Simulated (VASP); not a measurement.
# Mo2As3 (C2/m) in VASP: single point with PBE

Aim: the single point of Mo2As3 with PBE.

Everything below comes from runs of VASP 6.6.1. Logs are shortened: lines on timing, memory, paths and dates and some standing lists are left out, and cuts for length are marked.

## 1. The crystal as given

Symmetry: C2/m, No. 12, monoclinic system. The conventional cell has a = 13.398 Å, b = 3.277 Å, c = 9.662 Å, α = 90.00°, β = 124.70°, γ = 90.00°. Around Mo (site symmetry m) lie 6 As at 2.51 to 2.59 Å. Mo (site symmetry m) has 6 As at 2.52 to 2.60 Å as nearest neighbours. As (site symmetry m) is surrounded by 4 Mo at 2.52 to 2.59 Å. As (site symmetry m) is surrounded by 4 Mo at 2.51 to 2.60 Å. Around As (site symmetry m) lie 1 As at 2.48 Å and 4 Mo at 2.57 to 2.59 Å.

The cell comes from a database or a generator and needn't be the stable form of this composition.

## 2. Single point, PBE

INCAR

```
SYSTEM = Mo2As3
PREC = Accurate ; ENCUT = 520
EDIFF = 1E-6 ; ISMEAR = 0
SIGMA = 0.1 ; LREAL = .False.
LASPH = .True. ; NELM = 100
ALGO = Fast ; ISIF = 2
LWAVE = .False. ; LCHARG = .False.
GGA = PE ; NBANDS = 54
```

KPOINTS

```
Automatic mesh
0
Gamma
  6 6 2
  0 0 0
```

POSCAR

```
Mo2As3
1.0
    6.6989670769     -1.6384650642      0.0000000000
    6.6989670769      1.6384650642      0.0000000000
   -5.4999307801      0.0000000000      7.9434177360
Mo As
4 6
Direct
    0.2481553600      0.2481553600      0.3716138000
    0.7518446400      0.7518446400      0.6283862000
    0.3506238200      0.3506238200      0.1342112000
    0.6493761800      0.6493761800      0.8657888000
    0.1284431100      0.1284431100      0.0463335800
    0.8715568900      0.8715568900      0.9536664200
    0.4131332600      0.4131332600      0.6845095500
    0.5868667400      0.5868667400      0.3154904500
    0.1046964200      0.1046964200      0.6292240300
    0.8953035800      0.8953035800      0.3707759700
```

Potentials or basis: VASP PAW PBE potentials, release 64 (Mo_sv, As).

Launch:

```
> cat potpaw_PBE.64/Mo_sv/POTCAR potpaw_PBE.64/As/POTCAR > POTCAR
> mpirun -np 1 vasp_std > vasp.out
```

OUTCAR:

```text
SYSTEM = Mo2As3
   PREC = Accurate
   ENCUT = 520
   EDIFF = 1E-6
   ISMEAR = 0
   LREAL = .False.
   LASPH = .True.
   NELM = 100
   ISIF = 2
   GGA = PE

 ion  position               nearest neighbor table
   1  0.248  0.248  0.372-   8 2.51   8 2.51   7 2.53  10 2.57  10 2.57   5 2.59   2 2.95   2 2.95
                             3 3.28
   2  0.752  0.752  0.628-   7 2.51   7 2.51   8 2.53   9 2.57   9 2.57   6 2.59   1 2.95   1 2.95
                             4 3.28
   3  0.351  0.351  0.134-   6 2.52   6 2.52   5 2.59  10 2.59  10 2.59   8 2.60   4 2.95   4 2.95
                             1 3.28
   4  0.649  0.649  0.866-   5 2.52   5 2.52   6 2.59   9 2.59   9 2.59   7 2.60   3 2.95   3 2.95
                             2 3.28
   5  0.128  0.128  0.046-   4 2.52   4 2.52   3 2.59   1 2.59
   6  0.872  0.872  0.954-   3 2.52   3 2.52   4 2.59   2 2.59
   7  0.413  0.413  0.685-   2 2.51   2 2.51   1 2.53   4 2.60
   8  0.587  0.587  0.315-   1 2.51   1 2.51   2 2.53   3 2.60
   9  0.105  0.105  0.629-  10 2.48   2 2.57   2 2.57   4 2.59   4 2.59
  10  0.895  0.895  0.371-   9 2.48   1 2.57   1 2.57   3 2.59   3 2.59

  LATTYP: Found a base centered monoclinic cell.
 ALAT       =    13.3979341538
 B/A-ratio  =     0.2445847316
 C/A-ratio  =     0.7211284534
 COS(beta)  =    -0.5692548676

  Lattice vectors:

 A1 = (   6.6989670769,  -1.6384650642,   0.0000000000)
 A2 = (   6.6989670769,   1.6384650642,   0.0000000000)
 A3 = (  -5.4999307801,   0.0000000000,   7.9434177360)

Analysis of symmetry for initial positions (statically):
=====================================================================
 Subroutine PRICEL returns:
 Original cell was already a primitive cell.

 Routine SETGRP: Setting up the symmetry group for a
 base centered monoclinic supercell.

 Subroutine GETGRP returns: Found  4 space group operations
 (whereof  4 operations were pure point group operations)
 out of a pool of  4 trial point group operations.

The static configuration has the point symmetry C_2h.

Analysis of symmetry for dynamics (positions and initial velocities):
=====================================================================
 Subroutine PRICEL returns:
 Original cell was already a primitive cell.

 Routine SETGRP: Setting up the symmetry group for a
 base centered monoclinic supercell.

 Subroutine GETGRP returns: Found  4 space group operations
 (whereof  4 operations were pure point group operations)
 out of a pool of  4 trial point group operations.

The dynamic configuration has the point symmetry C_2h.

 Subroutine INISYM returns: Found  4 space group operations
 (whereof  4 operations are pure point group operations),
 and found     1 'primitive' translations

----------------------------------------------------------------------------------------

                                     Primitive cell

  volume of cell :     174.3743

  direct lattice vectors                    reciprocal lattice vectors
     6.698967077 -1.638465064  0.000000000     0.074638372 -0.305163663  0.051678748
     6.698967077  1.638465064  0.000000000     0.074638372  0.305163663  0.051678748
    -5.499930780  0.000000000  7.943417736     0.000000000  0.000000000  0.125890395

  length of vectors
     6.896428617  6.896428617  9.661631535     0.318380968  0.318380968  0.125890395

  position of ions in fractional coordinates (direct lattice)
     0.248155360  0.248155360  0.371613800
     0.751844640  0.751844640  0.628386200
     0.350623820  0.350623820  0.134211200
     0.649376180  0.649376180  0.865788800
     0.128443110  0.128443110  0.046333580
     0.871556890  0.871556890  0.953666420
     0.413133260  0.413133260  0.684509550
     0.586866740  0.586866740  0.315490450
     0.104696420  0.104696420  0.629224030
     0.895303580  0.895303580  0.370775970

  ion indices of the primitive-cell ions
   primitive index   ion index
                 1           1
                 2           2
                 3           3
                 4           4
                 5           5
                 6           6
                 7           7
                 8           8
                 9           9
                10          10

----------------------------------------------------------------------------------------

 KPOINTS: Automatic mesh

Automatic generation of k-mesh.
 Grid dimensions read from file:
 generate k-points for:    6    6    2

 Generating k-lattice:

  Cartesian coordinates                     Fractional coordinates (reciprocal lattice)
     0.012439729 -0.050860610  0.008613125     0.166666667 -0.000000000  0.000000000
     0.012439729  0.050860610  0.008613125    -0.000000000  0.166666667  0.000000000
     0.000000000  0.000000000  0.062945198     0.000000000  0.000000000  0.500000000

  Length of vectors
     0.053063495  0.053063495  0.062945198

  Shift w.r.t. Gamma in fractional coordinates (k-lattice)
     0.000000000  0.000000000  0.000000000

 Subroutine IBZKPT returns following result:
 ===========================================

 Found     26 irreducible k-points:

 Following reciprocal coordinates:
            Coordinates               Weight
  0.000000  0.000000  0.000000      1.000000
  0.166667  0.000000  0.000000      4.000000
  0.333333  0.000000 -0.000000      4.000000
  0.500000  0.000000  0.000000      2.000000
  0.166667  0.166667  0.000000      2.000000
  0.333333  0.166667 -0.000000      4.000000
[... 16 lines left out ...]
  0.333333  0.333333  0.500000      2.000000
  0.500000  0.333333  0.500000      4.000000
 [... further k-points ...]
   k-points           NKPTS =     26   k-points in BZ     NKDIM =     26   number of bands    NBANDS=     54
   number of dos      NEDOS =    301   number of ions     NIONS =     10
   total plane-waves  NPLWV = 209952
   dimension x,y,z NGX =    54 NGY =   54 NGZ =   72
   dimension x,y,z NGXF=   108 NGYF=  108 NGZF=  144
   ions per type =               4   6
   NGX,Y,Z   is equivalent  to a cutoff of  13.02, 13.02, 12.39 a.u.
   NGXF,Y,Z  is equivalent  to a cutoff of  26.03, 26.03, 24.78 a.u.
 SYSTEM =  Mo2As3
   PREC   = accura    normal or accurate (medium, high low for compatibility)
   ISTART =      0    job   : 0-new  1-cont  2-samecut
   ICHARG =      2    charge: 1-file 2-atom 10-const
   ISPIN  =      1    spin polarized calculation?
   LNONCOLLINEAR =      F non collinear calculations
   LSORBIT =      F    spin-orbit coupling
   LASPH  =      T    aspherical Exc in radial PAW
   ENCUT  =  520.0 eV  38.22 Ry    6.18 a.u.  12.82 12.82 17.96*2*pi/ulx,y,z
   NELM   =    100;   NELMIN=  2; NELMDL= -5     # of ELM steps
   EDIFF  = 0.1E-05   stopping-criterion for ELM
   LREAL  =      F    real-space projection
   EDIFFG = 0.1E-04   stopping-criterion for IOM
   NSW    =      0    number of steps for IOM
   IBRION =     -1    ionic relax: 0-MD 1-quasi-New 2-CG
   NFREE  =      0    steps in history (QN), initial steepest desc. (CG)
   ISIF   =      2    stress and relaxation
   ISYM   =      2    0-nonsym 1-usesym 2-fastsym
   POTIM  = 0.5000    time-step for ionic-motion
   TEBEG  =    0.0;   TEEND  =   0.0 temperature during run
   PSTRESS=    0.0 pullay stress
   NELECT =      86.0000    total number of electrons
   NUPDOWN=      -1.0000    fix difference up-down
   EMIN   =  10.00;   EMAX   =-10.00  energy-range for DOS
   EFERMI =   0.00;   METHOD = LEGACY
   ISMEAR =     0;   SIGMA  =   0.10  broadening in eV -4-tet -1-fermi 0-gaus
   EFERMI_NEDOS =   21; number of points for ismear=-14 and -15
   IALGO  =     68    algorithm
   IMIX   =      4    mixing-type and parameters
     AMIX     =   0.40;   BMIX     =  1.00
     AMIX_MAG =   1.60;   BMIX_MAG =  1.00
  volume/ion in A,a.u.               =      17.44       117.67
  Fermi-wavevector in a.u.,A,eV,Ry     =   1.293442  2.444250 22.762428  1.672991
  Thomas-Fermi vector in A             =   2.425087
   LORBIT       =      0    0 simple, 1 ext, 2 COOP (PROOUT), +10 PAW based schemes
   GGA     = PE    functional components
   LHFCALC =     F    Hartree Fock is set to
   AEXX    =    0.0000 exact exchange contribution
   IVDW    =     0    specifies the selected vdW correction
   LEPSILON=     F    determine dielectric tensor
   LRPA    =     F    only Hartree local field effects (RPA)
 non-spin polarized calculation
 RMM-DIIS sequential band-by-band and
 Gauss-broadening in eV      SIGMA  =   0.10
  energy-cutoff  :      520.00
  volume of cell :      174.37
 maximum number of plane-waves:      4718
 NGX is ok and might be reduce to    54
   NGX = 25   NGY = 25   NGZ = 35

 number of electron      86.0000002 magnetization

 Free energy of the ion-electron system (eV)
  ---------------------------------------------------
  ext. energy  EPLUGINS =         0.00000000
  ---------------------------------------------------
  free energy    TOTEN  =       -74.44089379 eV

  energy without entropy =      -74.42210364  energy(sigma->0) =      -74.43149872

 E-fermi :   8.4254     XC(G=0): -11.6262

 val. band max:        8.4215414449   @ k =   0.1667   0.1667   0.5000
 cond. band min:       8.4439422506   @ k =   0.1667   0.0000   0.5000
 fundamental gap:      0.0224008057
 Fermi energy:         8.4254461634

 k-point     1 :       0.0000    0.0000    0.0000
  band No.  band energies     occupation
      1     -52.4956      2.00000
      2     -52.4498      2.00000
      3     -52.4198      2.00000
      4     -52.3724      2.00000
      5     -26.7976      2.00000
      6     -26.7511      2.00000
[... 46 lines left out ...]
     53      11.7086      0.00000
     54      11.9956      0.00000

 k-point     2 :       0.1667    0.0000    0.0000
  band No.  band energies     occupation
      1     -52.4893      2.00000
      2     -52.4496      2.00000
      3     -52.4134      2.00000
      4     -52.3723      2.00000
      5     -26.7864      2.00000
      6     -26.7459      2.00000
[... 46 lines left out ...]
     53      11.4674      0.00000
     54      12.1326      0.00000

 k-point     3 :       0.3333    0.0000   -0.0000
  band No.  band energies     occupation
      1     -52.4744      2.00000
      2     -52.4515      2.00000
      3     -52.3981      2.00000
      4     -52.3744      2.00000
      5     -26.7901      2.00000
      6     -26.7882      2.00000
[... 46 lines left out ...]
     53      11.3440      0.00000
     54      11.8759      0.00000
[... 1084 lines left out ...]
 k-point    23 :       0.3333    0.3333    0.5000
  band No.  band energies     occupation
      1     -52.4955      2.00000
      2     -52.4500      2.00000
      3     -52.4196      2.00000
      4     -52.3725      2.00000
      5     -26.7985      2.00000
      6     -26.7627      2.00000
[... 46 lines left out ...]
     53      11.8235      0.00000
     54      12.2660      0.00000

 k-point    24 :       0.5000    0.3333    0.5000
  band No.  band energies     occupation
      1     -52.4892      2.00000
      2     -52.4498      2.00000
      3     -52.4132      2.00000
      4     -52.3723      2.00000
      5     -26.7860      2.00000
      6     -26.7570      2.00000
[... 46 lines left out ...]
     53      11.5064      0.00000
     54      12.0656      0.00000

 [... further k-points ...]

------------------------ aborting loop because EDIFF is reached ----------------------------------------

  FORCE on cell =-STRESS in cart. coord.  units (eV):
  Direction    XX          YY          ZZ          XY          YZ          ZX
  --------------------------------------------------------------------------------------
  -------------------------------------------------------------------------------------
  Total        3.3757255      1.1614609      3.1460190      0.0000000      0.0000000      0.5175653
  in kB       31.0166776     10.6716785     28.9060996      0.0000000      0.0000000      4.7554687
  external PRESSURE =      23.5314853 kB  Pullay stress =       0.0000000 kB

 VOLUME and BASIS-vectors are now :
 -----------------------------------------------------------------------------
  energy-cutoff  :      520.00
  volume of cell :      174.37
      direct lattice vectors                 reciprocal lattice vectors
     6.698967077 -1.638465064  0.000000000     0.074638372 -0.305163663  0.051678748
     6.698967077  1.638465064  0.000000000     0.074638372  0.305163663  0.051678748
    -5.499930780  0.000000000  7.943417736     0.000000000  0.000000000  0.125890395

 POSITION                                       TOTAL-FORCE (eV/Angst)
 -----------------------------------------------------------------------------------
      1.28092      0.00000      2.95188         0.096343      0.000000     -0.020978
      6.61708      0.00000      4.99153        -0.096343      0.000000      0.020978
      3.95948      0.00000      1.06610        -0.127876      0.000000      0.083974
      3.93852      0.00000      6.87732         0.127876      0.000000     -0.083974
      1.46604      0.00000      0.36805        -0.249116      0.000000      0.113680
      6.43196      0.00000      7.57537         0.249116      0.000000     -0.113680
      1.77038      0.00000      5.43735         0.237592      0.000000      0.185805
      6.12763      0.00000      2.50607        -0.237592      0.000000     -0.185805
     -2.05797      0.00000      4.99819        -0.005465      0.000000      0.024562
      9.95598      0.00000      2.94523         0.005465      0.000000     -0.024562
 -----------------------------------------------------------------------------------
    total drift:                                0.000000     -0.000000     -0.000000

  FREE ENERGIE OF THE ION-ELECTRON SYSTEM (eV)
  ---------------------------------------------------
  free  energy   TOTEN  =       -74.4408937916 eV

  energy  without entropy=      -74.4221036445  energy(sigma->0) =      -74.43149872
```

Wall time 12 min (1 thread of Intel Xeon Platinum 8488C (Sapphire Rapids), shared host); peak memory 0.57 GiB.

Results:

```yaml
Free_energy: -74.4409 eV
Pressure: 2.4 GPa
Largest_force: 0.302 eV/Å
Band_gap_on_the_k_mesh: none (metal or under the smearing width)
```

Forces on the atoms (eV/Å):
```
Mo   0.096  0.000 -0.021
Mo  -0.096  0.000  0.021
Mo  -0.128  0.000  0.084
Mo   0.128  0.000 -0.084
As  -0.249  0.000  0.114
As   0.249  0.000 -0.114
As   0.238  0.000  0.186
As  -0.238  0.000 -0.186
As  -0.005  0.000  0.025
As   0.005  0.000 -0.025
```

Stress tensor (GPa, compression positive):
```
3.10 0.00 0.48
0.00 1.07 0.00
0.48 0.00 2.89
```

Caveat: the k mesh is coarse (spacing up to 0.40 Å⁻¹), so the values aren't converged.
